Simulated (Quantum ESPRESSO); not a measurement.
## InAs under changes of volume

One of the cells (28.529 Å³/atom); the others are scaled copies at fixed shape and fractional positions:

```
In As
1.0
     4.31140    0.00000    0.00000
    -2.15570    3.73378    0.00000
     0.00000    0.00000    7.08879
In As
2 2
Cartesian
  0.0000 2.4892 0.0042
  2.1557 1.2446 3.5486
  0.0000 2.4892 2.6577
  2.1557 1.2446 6.2021
```

Measurements of this composition are mostly on another form, of space group No. 216.

* Program: Quantum ESPRESSO 7.5
* Functional: r2SCAN
* Potentials or basis: SG15 PBE 1.2
* Cutoff: 952 eV
* Density cutoff: 3810 eV
* k mesh: 4 × 4 × 2
* Occupations: fermi-dirac, width 0.05 eV
* Spin: no spin polarisation

```csv
volume (Å³/atom),energy over the lowest point (meV/atom),pressure (GPa)
26.817,19.52,3.7
27.387,8.34,2.4
27.958,1.96,1.1
28.529,0.00,-0.1
29.099,1.99,-1.1
29.670,7.53,-2.1
30.240,?,?
```

Q: What does the run at 30.240 Å³/atom give?

A: Energy over the lowest point 16.18 meV/atom; pressure -2.9 GPa.

Worked out: A Birch-Murnaghan fit of order 3 (a polynomial in V^(-2/3)) to the other rows has its minimum at 28.52 Å³/atom with B0 = V·E''(V) = 56 GPa and B' = 4.1 at fixed shape and positions, which overstates the stiffness. It gives 16.29 meV/atom at 30.240 Å³/atom, against the run's 16.18, and -dE/dV = -2.9 GPa, against -2.9.

Energies are extrapolated to zero smearing.

Caveats: all runs use coarse meshes; the potentials were made for another functional, which shifts forces and pressure.

Cost: 7 timed runs behind this (r2SCAN single point; inputs of 4 atoms) took 70 to 82 s of wall time each (median 77 s), on 4 MPI ranks of AMD EPYC 7R43 (Zen 3). Launch command: `OMP_NUM_THREADS=1 mpirun -n 4 pw.x -nk 2 -in pw.in > pw.out`. The hosts were shared with other jobs, which can slow a run.
